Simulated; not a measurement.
## ZnCr2Se4, one structure, two calculations

Cell: an entry of the Crystallography Open Database (COD).

```
Zn Cr Se
1.0
     0.00000    5.22000    5.22000
     5.22000    0.00000    5.22000
     5.22000    5.22000    0.00000
Zn Cr Se
2 4 8
Direct
  0.50000 0.50000 0.50000
  0.75000 0.75000 0.75000
  0.12500 0.12500 0.12500
  0.62500 0.12500 0.12500
  0.12500 0.12500 0.62500
  0.12500 0.62500 0.12500
  0.88490 0.88490 0.88490
  0.90470 0.36510 0.36510
  0.88490 0.88490 0.34530
  0.36510 0.90470 0.36510
  0.34530 0.88490 0.88490
  0.36510 0.36510 0.36510
  0.88490 0.34530 0.88490
  0.36510 0.36510 0.90470
```

Atom numbers follow the list; atoms alike are taken as one site, whose name carries the number of the first.

First run. Level of theory: DFT, PBE, plane waves and PAW, scalar-relativistic, collinear spin, 420 eV cutoff, Γ-centred 5×5×5 k-points, Fermi–Dirac smearing 0.02 eV. Start moments as typed (μB): 3 on each Cr, none on the rest.

```csv
site,atom,V_zz (10²¹ V/m²),η,m (μB)
Cr,3,-1.08,0.00,2.77
Se,7,7.54,0.00,-0.06
```

Second run. The same atoms and settings, except that the mesh is 8×8×8 and the Fermi–Dirac smearing is 0.05 eV.

Task: What does the second run give?

Result: 

```csv
site,atom,V_zz,η,change of V_zz,m (μB)
Cr,3,-1.08,0.00,0.00,2.77
Se,7,7.53,0.00,-0.01,-0.06
```

No V_zz moves by more than 0.01. Sites without a gradient aren't listed.

Semilocal functionals can leave a metal where correlation in the d or f shell opens a gap in the real compound, and that would change the values at and beside Cr. All moments are parallel here, as the start or the cell imposes; many such compounds order antiparallel, where fields and spin densities carried over to other atoms largely cancel. The magnetic order is the one that the run reached from its start moments, not necessarily the measured one.

Of two timed runs behind this (inputs of 14 atoms), the shorter took 22 s of wall time and the longer 59 s, on 4 threads of Intel Xeon Platinum 8488C (Sapphire Rapids). Launch command: `dft run input.yaml --threads 4 --pin off --max-ram 8192MiB --backend cpu --events-out ev --progress --plain --runs-dir out`. The hosts were shared with other jobs. The program was a development build.
